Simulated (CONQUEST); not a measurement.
# TePb (Fm-3m) in CONQUEST: notebook

One crystal, TePb, is run at these levels: PBE; tasks: single point.

Everything below comes from runs of CONQUEST 1.3. Logs are shortened: lines on timing, memory, paths and dates and some standing lists are left out, and cuts for length are marked.

**Measured values to compare with.**

A printed reference work, monograph reports, for a bulk crystal of TePb at 4.2 K: band gap 0.19 eV (direct).

The results are compared with them further down.

## (1) The crystal as given

The structure is cubic, space group Fm-3m (No. 225). The conventional cell has a = 6.462 Å, b = 6.462 Å, c = 6.462 Å, α = 90.00°, β = 90.00°, γ = 90.00°. Around Pb (site symmetry m-3m) lie 6 Te at 3.23 Å. Te (site symmetry m-3m) is surrounded by 6 Pb at 3.23 Å.

## (2) Single point, PBE

Conquest_input reads:

```
IO.Title TePb
IO.Coordinates coords.dat
IO.FractionalAtomicCoords T
IO.Iprint 2
IO.Iprint_init 1
General.NumberOfSpecies 2
General.PseudopotentialType hamann
AtomMove.TypeOfRun static
AtomMove.FullStress T
Grid.GridCutoff 120
DM.SolutionMethod diagon
Diag.MPMesh T
Diag.GammaCentred T
Diag.MPMeshX 6
Diag.MPMeshY 6
Diag.MPMeshZ 4
Diag.kT 0.00183747
minE.SCTolerance 1e-6
SC.MaxIters 100
IO.AtomChargeOutput T
%block ChemicalSpeciesLabel
1 207.200 Pb
2 127.600 Te
%endblock
```

coords.dat reads:

```
    8.6347709725     0.0000000000     0.0000000000
    0.0000000000     8.6347709725     0.0000000000
    0.0000000000     0.0000000000    12.2114102173
4
  0.0000000000   0.0000000000   0.0000000000 1 T T T
  0.5000000000   0.5000000000   0.5000000000 1 T T T
  0.0000000000   0.0000000000   0.5000000000 2 T T T
  0.5000000000   0.5000000000   0.0000000000 2 T T T
```

Potentials or basis: PseudoDojo NC PBE, DZP, grid cutoff 120 Ha.

Command:

```console
$ Conquest
```

Standard output:

```text
Simulation cell dimensions:     8.6348 a0 x     8.6348 a0 x    12.2114 a0

      Atomic coordinates (a0)
         Atom         X         Y         Z  Species
            1    0.0000    0.0000    0.0000        1
            2    4.3174    4.3174    6.1057        1
            3    0.0000    0.0000    6.1057        2
            4    4.3174    4.3174    0.0000        2

         Monkhorst-Pack mesh:   6 x   6 x   4 gamma-centred
        This calculation includes non-local pseudopotentials,
         with a maximum core radius of      7.54117217

    Job title: TePb
    Job to be run: static calculation

    Ground state search:
      Support functions represented with PAO basis
      1:1 PAO to SF mapping
      Non-spin-polarised electrons
      Solving for the K matrix using diagonalisation
      Using Fermi-Dirac smearing

    Integration grid size:     48 x   48 x   64

    Integration grid spacing:  0.180 a0 x 0.180 a0 x 0.191 a0

    Number of species:  2
    --------------------------------------------------------
    |   #  mass (au)  Charge (e)  SF Rad (a0)  NSF  Label  |
    --------------------------------------------------------
    |   1    207.200      14.000        7.823   18  Pb     |
    |   2    127.600      16.000        7.251   18  Te     |
    --------------------------------------------------------
          SCF tolerance:                 0.00000100
          SCF iterations:               100

    The functional used will be GGA PBE96

           radial cut-off to be used is taken to be max PAO cut-off radius for this species:    7.541172

           greatest ang. mom. for making density from PAOs:  2

           radial cut-off to be used is taken to be max PAO cut-off radius for this species:    6.952265

           greatest ang. mom. for making density from PAOs:  2
    Minimum blocs/proc is     2304. Maximum blocs/proc is     2304
    set_atom_dens: In set_atomic_density, electrons :      60.000000000000
 matrix_size & matrix_size_padH =           72          72

    Screened ion int: energy:    -262.540266971648 Ha

    new_SC_potl: Starting.  Tolerance:  0.10000E-05

    PulayMixSC: Starting Pulay mixing, A_up =  0.500 A_dn =  0.500
    PulayMixSC: Spin non-polarised calculation.
          Harris-Foulkes Energy            :      -350.511231233289777 Ha
          GroundState Energy (E-(1/2)TS)   :      -350.511231360951911 Ha
          Free Energy (E-TS)               :      -350.511231488613987 Ha
          DFT Total Energy                 :      -350.476385318254302 Ha
          Total number of electrons        :        59.999999999998352
    PulayMixSC: Pulay iteration     1 residual:              0.10273E-02
          Harris-Foulkes Energy            :      -350.495132475076844 Ha
          GroundState Energy (E-(1/2)TS)   :      -350.495132952303948 Ha
          Free Energy (E-TS)               :      -350.495133429530995 Ha
          DFT Total Energy                 :      -350.493683923590311 Ha
          Total number of electrons        :        60.000040286934187
    PulayMixSC: Pulay iteration     2 residual:              0.29251E-03
          Harris-Foulkes Energy            :      -350.494428786476192 Ha
          GroundState Energy (E-(1/2)TS)   :      -350.494429087691060 Ha
          Free Energy (E-TS)               :      -350.494429388905985 Ha
          DFT Total Energy                 :      -350.494363584265614 Ha
          Total number of electrons        :        60.000063718974957
    PulayMixSC: Pulay iteration     3 residual:              0.11367E-03
          Harris-Foulkes Energy            :      -350.494396342569644 Ha
          GroundState Energy (E-(1/2)TS)   :      -350.494396635753105 Ha
          Free Energy (E-TS)               :      -350.494396928936510 Ha
          DFT Total Energy                 :      -350.494398208126995 Ha
          Total number of electrons        :        60.000079710502938
    PulayMixSC: Pulay iteration     4 residual:              0.30165E-04
          Harris-Foulkes Energy            :      -350.494398960763078 Ha
          GroundState Energy (E-(1/2)TS)   :      -350.494399248500486 Ha
          Free Energy (E-TS)               :      -350.494399536237950 Ha
          DFT Total Energy                 :      -350.494399036534332 Ha
          Total number of electrons        :        60.000087168424450
    PulayMixSC: Pulay iteration     5 residual:              0.46760E-05
          Harris-Foulkes Energy            :      -350.494399070585587 Ha
          GroundState Energy (E-(1/2)TS)   :      -350.494399357668897 Ha
          Free Energy (E-TS)               :      -350.494399644752264 Ha
          DFT Total Energy                 :      -350.494399054595874 Ha
          Total number of electrons        :        60.000087545159424
    PulayMixSC: Pulay iteration     6 residual:              0.88370E-06
    PulayMixSC: Reached SCF tolerance of  0.88370E-06 after      6 iterations
      | Number of electrons      =        60.000088
      |* band energy as 2Tr[K.H] =       -52.320059404388502 Ha
      |  screened ion-ion energy =      -262.540266971648464 Ha
      |  Ha correction           =         0.778344334718595 Ha
      |  XC correction           =       -36.412390787623266 Ha
      | GS Energy as E-(1/2)TS   =      -350.494399357668897 Ha
      | Free Energy as E-TS      =      -350.494399644752264 Ha
      |* Harris-Foulkes energy   =      -350.494399070585587 Ha
      |* DFT total energy        =      -350.494399054595874 Ha
      |  estimated accuracy      =        -0.000000015989713 Ha

    force: Forces on atoms (Ha/a0)
    force:  Atom   X              Y              Z
    force:     1  -0.0000000000  -0.0000000000  -0.0000000000
    force:     2  -0.0000000000   0.0000000000   0.0000000000
    force:     3  -0.0000000000  -0.0000000000   0.0000000000
    force:     4  -0.0000000000  -0.0000000000   0.0000000000

    force: Maximum force :        0.00000000(Ha/a0) on atom         3 in z direction
    force: Force Residual:        0.00000000 Ha/a0
    force: Total stress:         -2.25783562     0.00000000     0.00000000 GPa
                             0.00000000    -2.25783562    -0.00000000
                             0.00000000     0.00000000    -2.69855354
    force: Average pressure:      2.40474159 GPa

    force: Finished force
    get_E_and_F: Change in energy during last step of electronic optimisation: -0.10982E-06

    BIBLIOGRAPHY: Please consider citing the following references in the conquest.bib file

    CONQUEST:         Bowler2002pt, Miyazaki2004, Nakata2020
    Basis:            Bowler2019
    DM:               Bowler:2006xr
    Pseudopotentials: Hamann2013, Bowler2019
    XC functional:    Perdew1996
```

Run time: 42 s. Hardware: 1 thread of Intel Xeon Platinum 8488C (Sapphire Rapids), shared host; peak memory 0.83 GiB.

What came out:

* Free energy: -9537.4385 eV
* Pressure: 2.4 GPa
* Band gap on the k mesh: 0.81 eV
* Mulliken charges: Pb +0.42; Te -0.42 e

Caveat: Mulliken charges move with the basis; spin-orbit coupling is left out, which as a rule narrows the gap of such compounds by several tenths of an eV; the basis of atomic orbitals isn't converged, which shifts pressures, moduli and gaps; the run breaks the cell's symmetry a little.

## (3) Single point, PBE

Conquest_input is that of step 2.

coords.dat is that of step 2.

Potentials or basis: PseudoDojo NC PBE, DZ, grid cutoff 120 Ha.

Command:

```console
$ Conquest
```

Wall time 26 s (1 thread of Intel Xeon Platinum 8488C (Sapphire Rapids), shared host); peak memory 0.61 GiB.

Results (log left out):

* Free energy: -9536.5312 eV
* Pressure: 3.8 GPa
* Band gap on the k mesh: 0.84 eV
* Mulliken charges: Pb +0.43; Te -0.43 e

Levels at points of the mesh, in eV from the valence-band top:
```tsv
k point	band 26	band 27	band 28	band 29	band 30	band 31	band 32	band 33	band 34	band 35
(0.00, 0.00, 0.00)	-2.91	-2.91	-1.41	-1.41	-1.41	4.14	4.14	4.14	5.59	5.59
(0.00, 0.00, 0.50)	-2.24	-2.24	-2.24	-1.47	-1.47	2.66	2.66	4.63	4.63	4.63
(0.00, 0.50, 0.00)	-3.18	-1.15	-1.15	-0.66	-0.66	1.75	1.75	1.89	1.89	5.05
(0.00, 0.50, 0.50)	-0.97	-0.97	-0.97	0.00	0.00	0.84	0.84	1.39	1.39	1.39
(0.50, 0.00, 0.00)	-3.18	-1.15	-1.15	-0.66	-0.66	1.75	1.75	1.89	1.89	5.05
(0.50, 0.00, 0.50)	-0.97	-0.97	-0.97	0.00	0.00	0.84	0.84	1.39	1.39	1.39
(0.50, 0.50, 0.00)	-4.65	-2.91	-2.91	-2.91	-2.91	5.59	5.59	5.59	5.59	6.75
(0.50, 0.50, 0.50)	-3.90	-3.90	-3.90	-0.43	-0.43	1.75	1.75	5.95	5.95	5.95
```

Caveat: the atomic basis is small; Mulliken charges move with the basis; the box holds several primitive cells, so bands are folded and the points are those of the box's own zone; spin-orbit coupling is left out, which as a rule narrows the gap of such compounds by several tenths of an eV; the basis of atomic orbitals isn't converged, which shifts pressures, moduli and gaps; the run breaks the cell's symmetry a little.

## (4) Single point, PBE

Conquest_input is that of step 3.

coords.dat is that of step 3.

Potentials or basis: PseudoDojo NC PBE, SZP, grid cutoff 120 Ha.

Command:

```console
$ Conquest
```

It took 29 s on 1 thread of Intel Xeon Platinum 8488C (Sapphire Rapids), shared host; peak memory 0.65 GiB.

Results (log left out):

```
Free energy            : -9537.2377 eV
Pressure               : 3.0 GPa
Band gap on the k mesh : 0.91 eV
Mulliken charges       : Pb +0.25; Te -0.25 e
```

Caveat: the atomic basis is small; Mulliken charges move with the basis; spin-orbit coupling is left out, which as a rule narrows the gap of such compounds by several tenths of an eV; the basis of atomic orbitals isn't converged, which shifts pressures, moduli and gaps; the run breaks the cell's symmetry a little.

## (5) The runs side by side

```csv
potentials or basis,gap on the mesh (eV),pressure (GPa)
"PseudoDojo NC PBE, DZP, grid cutoff 120 Ha",0.81,2.4
"PseudoDojo NC PBE, DZ, grid cutoff 120 Ha",0.84,3.8
"PseudoDojo NC PBE, SZP, grid cutoff 120 Ha",0.91,3.0
```

Alike in all rows: task single point; level PBE; no spin polarisation; cell as given; k mesh 6 × 6 × 4; smearing fermi-dirac 0.05 eV.

Caveats: spin-orbit coupling is left out, which as a rule narrows the gap of such compounds by several tenths of an eV; the basis of atomic orbitals isn't converged, which shifts pressures, moduli and gaps; the run breaks the cell's symmetry a little; the atomic basis is small (some runs); the box holds several primitive cells, so bands are folded and the points are those of the box's own zone (some runs).

Absolute energies hang on the potentials; compare differences alone.

## (6) Against experiment

Step 2. A measured gap of TePb is 0.19 eV (direct; 4.2 K; a printed reference work, monograph); the calculated 0.81 eV misses it by +0.62 eV. Spin-orbit coupling on Pb, Te is left out. The value is that of PBE in an atomic basis (PseudoDojo NC PBE, DZP, grid cutoff 120 Ha), whose error adds to the functional's, on a finite k mesh, which can miss the band edges, without temperature or zero-point motion.

Step 4. Measured gap of TePb: 0.19 eV (direct; 4.2 K; a printed reference work, monograph). This calculation gives 0.91 eV (+0.72 eV). Spin-orbit coupling on Pb, Te is left out. The value is that of PBE in an atomic basis (PseudoDojo NC PBE, SZP, grid cutoff 120 Ha), whose error adds to the functional's, on a finite k mesh, which can miss the band edges, without temperature or zero-point motion.
